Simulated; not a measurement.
GdBi:

```
CELL_PARAMETERS angstrom
0.00000 3.19415 3.19415
3.19415 0.00000 3.19415
3.19415 3.19415 0.00000
ATOMIC_POSITIONS crystal
Bi 0.50000 0.50000 0.50000
Gd 0.00000 0.00000 0.00000
```

The cell is a database's computed one.

```yaml
Program: an electronic-structure code
Task: single point
Functional: PBEsol
Potentials_or_basis: built-in PAW
Cutoff: "420 eV (not typed: the program's choice for these potentials)"
k_mesh: 7 × 7 × 7
Occupations: fermi-dirac, width 0.05 eV
Spin: collinear spin, ferromagnetic start
Starting_moments: "[0.0, 7.0] μB"
```

On this cell: pressure -2.2 GPa; largest force zero by symmetry; net moment 6.99 μB per cell; site moments Bi -0.04; Gd +6.95 μB; band gap on the k mesh none (metal or under the smearing width).

The same run follows on a disturbed copy (atoms moved at random, drawn with an rms of 0.05 Å):

```xyz
2
Lattice="0.0000 3.1941 3.1941 3.1941 0.0000 3.1941 3.1941 3.1941 0.0000" Properties=species:S:1:pos:R:3 pbc="T T T"
Bi    3.1822    3.2347    3.1924
Gd   -0.0199   -0.0395    0.0310
```

Task: What changes?

Result: The energy (extrapolated to zero smearing) moves by +7.3 meV/atom; pressure -2.0 GPa; largest force 0.339 eV/Å; net moment 6.99 μB per cell; site moments Bi -0.04; Gd +6.94 μB; band gap on the k mesh none (metal or under the smearing width).

Forces in eV/Å, atoms in the order of the input:
```
Bi  -0.031 -0.313  0.126
Gd   0.031  0.313 -0.126
```

Stress tensor (GPa, compression positive):
```
-2.18 -0.01  0.01
-0.01 -1.81  0.06
 0.01  0.06 -2.12
```

Caveats: spin-orbit coupling is left out, which moves the levels of the heavy elements; without U or exact exchange the f levels are misplaced, which can close gaps and shift moments and volumes; the PAW data sets come from PBE, with cores solved anew for the run's functional, which leaves a small shift of forces and pressure.

Of two timed runs behind this (PBEsol single point; inputs of 2 atoms), the shorter needed 3.3 s of wall time and the longer 38 s, on 2 threads of Arm Neoverse V1. Launch command: `dft run input.yaml --threads 2 --pin off --max-ram 5632MiB --backend cpu --events-out ev --progress --plain --runs-dir out`. The hosts were shared, and the program was a development build.
